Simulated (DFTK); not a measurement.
Runs of DFTK 0.8.2 on SiRu. The structure is cubic, space group Pm-3m (No. 221). The conventional cell has a = 2.916 Å, b = 2.916 Å, c = 2.916 Å, α = 90.00°, β = 90.00°, γ = 90.00°. Around Ru (site symmetry m-3m) lie 8 Si at 2.53 Å. Si (site symmetry m-3m) has 8 Ru at 2.53 Å as nearest neighbours. The cell comes from a database or a generator and needn't be the stable form of this composition.

```csv
task,level,potentials or basis,cell,cutoff (eV),gap on the mesh (eV),pressure (GPa)
band structure,SCAN,SG15 1.2 (PBE),as given,1225,none,(a)
band structure,r2SCAN,SG15 1.2 (PBE),as given,1225,none,0.1
single point,PBEsol,dojo.nc.sr.pbesol.v0_4_1.standard.upf (PBEsol),as given,1143,none,-1.3
band structure,LDA,SG15 1.2 (PBE),as given,1225,none,-3.0
band structure,TASK,SG15 1.2 (PBE),as given,1225,none,(b)
band structure,TPSS,SG15 1.2 (PBE),as given,1225,none,3.3
single point,PBEsol,dojo.nc.sr.pbesol.v0_4_1.standard.upf (PBEsol),"atoms moved at random, drawn with an rms of 0.05 Å",1143,none,-0.5
band structure,PBEsol,SG15 1.2 (PBE),as given,1225,none,0.0
```

Alike in all rows: no spin polarisation; k mesh 9 × 9 × 9; smearing fermi-dirac 0.05 eV.

Fill in the values left out.

(a) -4.6; (b) 1.8.

Caveats: the potentials were made for another functional, which shifts forces and pressure (some runs); the program warned that the kinetic-energy density falls under its von Weizsäcker bound, which can give unphysical results (some runs).

A k mesh can miss the band edges, and the runs leave out spin-orbit coupling on Ru.

A gap of «none» marks a metal or a gap under the smearing width.

Wall times with 2 atoms in the input: LDA band structure, 71 s; PBEsol band structure, 72 s; r2SCAN band structure, 2.5 min; TASK band structure, 2.8 min; SCAN band structure, 3 min; TPSS band structure, 7 min; PBEsol single point (2 runs), 1.8 to 30 min each. They ran on one thread of Intel Xeon 6975P-C (Granite Rapids) or Intel Xeon Platinum 8259CL (Skylake/Cascade Lake). Launch command: `julia --threads=1 run.jl`. Each time covers all that its run computed. The hosts were shared, so the times are rough.
